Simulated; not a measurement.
LaBr (R-3m), DFT, PBE, PAW with the program's default frozen-core files, scalar-relativistic.

Command: `dft run input.yaml --threads 2 --pin off --max-ram 6144MiB --backend cpu --events-out ev --progress --plain --runs-dir out`

```yaml
crystal:
  lattice:
    - [2.066044927, 1.1928315948, 10.6345596304]
    - [-2.066044927, 1.1928315948, 10.6345596304]
    - [0.0, -2.3856631895, 10.6345596304]
  atoms:
    - { symbol: La, position: [0.880107, 0.880107, 0.880107], spin: -0.3 }
    - { symbol: La, position: [0.119893, 0.119893, 0.119893], spin: -0.3 }
    - { symbol: Br, position: [0.607426, 0.607426, 0.607426] }
    - { symbol: Br, position: [0.392574, 0.392574, 0.392574] }
magnetization:
  spin_polarized: true
kpoints:
  mp_grid: { grid: [7, 7, 7] }
scf:
  occupations: { method: fermi_dirac, width: 0.1 }
  lower_state_search: "off"
hamiltonian:
  xc: pbe
  pseudopotentials: { kind: paw }
output:
  eigenvalues: false
  eigenstates:
    nscf_kmesh: { grid: [11, 11, 11] }
    top_band: c94
    magnetocrystalline_anisotropy:
      directions: [[0.0, 0.0, 1.0], [1.0, 0.0, 0.0], [0.8660254, 0.5, 0.0]]
  write_density: true
  write_potential: true
  elf: true
  volumetric_format: npy
```

Problem. How does this run end?

Solution. The ground state converged, and the step after it failed.
```
settings of this run that can trade accuracy for cost: output.eigenvalues: false. Do not mix this run's numbers with those of runs without the same settings; the input reference describes each key
basis.fft_grid_basis auto: the FFT boxes are laid along the combinations [[1, -1, 0], [0, 1, 0], [0, -1, 1]] of the cell's own vectors, 4.132, 10.899 and 4.132 Å long. The dense box has 30×75×30 points. Along the cell's own vectors, as sized, it would have 75×75×75, 6.25 times as many. Of the 12 symmetry operations that the crystal satisfies within crystal.symmetry.tolerance (time reversal apart;  …
Engine: dft
Pseudopotentials: kind: paw
Pseudopotential: La, paw, valence charge 11, recommended cutoff 420 eV (normal), La.paw
Pseudopotential: Br, paw, valence charge 7, recommended cutoff 420 eV (normal), Br.paw
Functional definition: PBE
  parameter kappa = 0.804
  parameter beta = 0.06672455060314922
  exchange = pbe_x(kappa = kappa, mu = beta*pi^2/3)
  correlation = pbe_c(beta = beta)
Crystal: 4 atoms, lattice volume = 157.250 Å³
Basis set: ecut = 420 eV, 3029 PW (Γ), FFT grids on a1−a2, a2, −a2+a3
Bands: 23, of which v1, the nominal top of the filled ones, is band 18 counted from 1 (17 counted from 0)
Symmetry: 12 space group operations
Space group: R-3m (ITA 166), of the structure as read, at distance tolerance 5.4e-5 Å
Magnetic group: BNS 166.97 (UNI 1327), of the structure as read, at distance tolerance 5.4e-5 Å
k-points: 44 of 343
Non-local potential: La, projectors of the file, l = 0: 3, l = 1: 2, l = 2: 2, l = 3: 3
Non-local potential: Br, projectors of the file, l = 0: 2, l = 1: 2, l = 2: 2
PAW form: soft (Blöchl's): semilocal exchange-correlation on the pseudo side does not see the compensation charge
PAW one-centre angular grid: La, 590 points (default); XC on 64 Gauss nodes
PAW one-centre angular grid: Br, 110 points (default); XC on 64 Gauss nodes
Initial density: superposition of atomic densities (chi_scale 0.1, normalization cell, long waves 79 % of neutral atoms (reshape's long-wave potential 1.79 eV rms, cloud 3.27 Å wide))
Starting moments: Σ|m| = 0.6 μB on 2 of 4 sites
Initial wavefunctions: pseudopotential atomic-orbital guess
Functional: x = pbe(κ = 0.804, μ = 0.2195149727645171), c = pbe(β = 0.06672455060314922)
SCF iter   1: F=—  HF=-18090.366501 eV  |F-HF|=—  |Δ(HF+E_count)|=         —  Δρ=1.08e-1 (↑9.73e-2 ↓1.08e-1)  dr2=4.31e2  dr2_m=1.13e-1  M=-0.819 μB ∫|m|=0.820 μB  β_m=1.00  ethr=3.10e-3  ⟨swp⟩=6.9  Hψ=37769  notcnv=0
automatic band count: the SCF goes on with 27 bands, as 23 were too few: the levels above may hold too much charge
automatic band count: the SCF goes on with 35 bands, as 27 were too few: the levels above may hold too much charge
preconditioner: auto → Kerker (q_TF=auto, 2.134 Å⁻¹)  [metal: Δε(μ)=0.002 eV  Ē_g=3.752 eV  σ=0.100 eV  W_gap=0.00  n_scr=30 (ndim 8)  ℏωp=13.2 eV  f_vac=0.085  D(μ)=19.99/eV (n_scr^D=298)]
spin=Collinear: Kerker preconditioning applied to the charge; magnetization (m = ρ↑ − ρ↓) channel mixes plain (no charge-response kernel on spin).
[...]
iter 20 did not close the SCF: its close was put off for a magnetic moment that had not settled (scf_convergence_deferred on its scf_iter line)
[...]
SCF converged after 21 iterations
Magnetization: -1.7095 μB (17.1453 up, 18.8547 down)
Absolute magnetization: 1.7185 μB (∫|ρ↑−ρ↓|, with the PAW one-centre terms)
Spin contamination: 0.0188 ħ² per cell (⟨S²⟩ above its minimum at these occupations)
Per-site moments (μB) at R_I (Å): [(-0.27163862678400574, 1.267103040524654), (-0.2716386267840053, 1.2671030405246528), (-0.017678574001283927, 1.267103040524654), (-0.017678574001283847, 1.2671030405246528)]
Free energy (F): -18071.639253 eV
Harris-Foulkes:  -18071.639253 eV  (|F-HF|=1.08e-9)
Internal energy: -18071.588771 eV  (E = F + TS)
E sigma→0 (E₀):  -18071.614012 eV
Entropy (-TS):   -0.050481 eV (-12.620 meV/atom)
Fermi energy:    6.827896 eV
--- Per-component energies (eV) ---
  E_band       = -211.979201
  E_kinetic    = 648.261022
  E_local      = -1639.997379  (includes V_loc(G=0)·N_el)
  E_nonlocal   = 331.881740
  E_hartree    = 549.419897
  E_xc         = -806.069082
  E_vxc        = -500.002247  (∫ρ·V_xc dr)
  E_paw        = -15326.505534  (= ΣΔE_a)
  E_vpaw       = -150.960521  (= ΣTr[D̂ρ^β])
  E_aug_tail   = -0.000001  (compensation charges beyond the density's cutoff)
  E_ewald      = -1828.579433
  E_smearing   = -0.050481  (= −TS)
  E_closure    = 0.000000  (closes the sum)
  Σ components = -18071.639253   (vs F -18071.639253, Δ=0.00e0)
--- Band table (eV; the first three rows and the last of 88) ---
  k-point 0 ↑: bands = ["-26.4961", "-26.4271", "-10.7966", "-10.4789", "-9.9372", "-9.9372", "-9.8491", "-9.8491", "-8.9292", "-8.7174", "1.8475", "2.3896", "2.9566", "2.9566", "3.0122", "3.0122", "5.9422", "6.7675", "7.8730", "7.9550", "7.9550", "8.0247", "8.0247", "8.0517", "8.0869", "8.2058", "8.2058", "8.2215", "8.2215", "8.2614", "8.3974", "8.4118", "8.4594", "8.4594", "8.7900"]
  k-point 1 ↑: bands = ["-26.4854", "-26.4225", "-10.7297", "-10.5111", "-10.0312", "-9.9650", "-9.9421", "-9.8635", "-8.8654", "-8.7396", "1.9652", "2.4440", "2.6865", "2.7547", "2.9204", "2.9717", "6.1929", "6.8344", "7.4550", "7.9488", "7.9623", "8.0105", "8.0353", "8.0488", "8.1029", "8.1724", "8.2002", "8.2137", "8.2395", "8.2743", "8.3594", "8.4185", "8.4231", "8.6315", "8.8507"]
  k-point 2 ↑: bands = ["-26.4600", "-26.4133", "-10.6517", "-10.5218", "-10.3261", "-10.0241", "-9.9588", "-9.8982", "-8.8420", "-8.7603", "2.0189", "2.1783", "2.4457", "2.5503", "2.8347", "2.8742", "6.3111", "6.9993", "7.2865", "7.7272", "7.9772", "8.0007", "8.0319", "8.0486", "8.0994", "8.1301", "8.2224", "8.2378", "8.2790", "8.3355", "8.3404", "8.3727", "8.4237", "8.7024", "8.9513"]
  k-point 43 ↓: bands = ["-26.6571", "-26.5889", "-10.9039", "-10.6650", "-10.2435", "-10.1850", "-10.1512", "-10.0736", "-8.8998", "-8.8415", "1.9560", "2.2553", "2.6189", "2.7221", "2.8774", "2.9373", "5.5253", "5.7863", "7.0232", "7.6263", "7.6805", "7.7842", "7.7855", "7.8563", "7.9645", "8.0650", "8.0801", "8.0995", "8.1192", "8.1463", "8.2603", "8.3290", "8.3406", "8.4703", "8.5469"]
settings of this run that can trade accuracy for cost: output.eigenvalues: false. Do not mix this run's numbers with those of runs without the same settings; the input reference describes each key
Error: eigenstates: no magnetocrystalline anisotropy is made: turning the whole magnetisation costs nothing where the exchange–correlation kernel is taken 5.11 times, and 0.7 to 2 times are known: raise output.eigenstates.top_band where it is over, or change hamiltonian.xc. The table stands
```

Timing: the run behind this (4 atoms in its input) lasted 3.4 min of wall time on 2 threads of Intel Xeon Platinum 8488C (Sapphire Rapids), with a peak memory of 2.5 GiB. The host was shared, and the program was a development build.
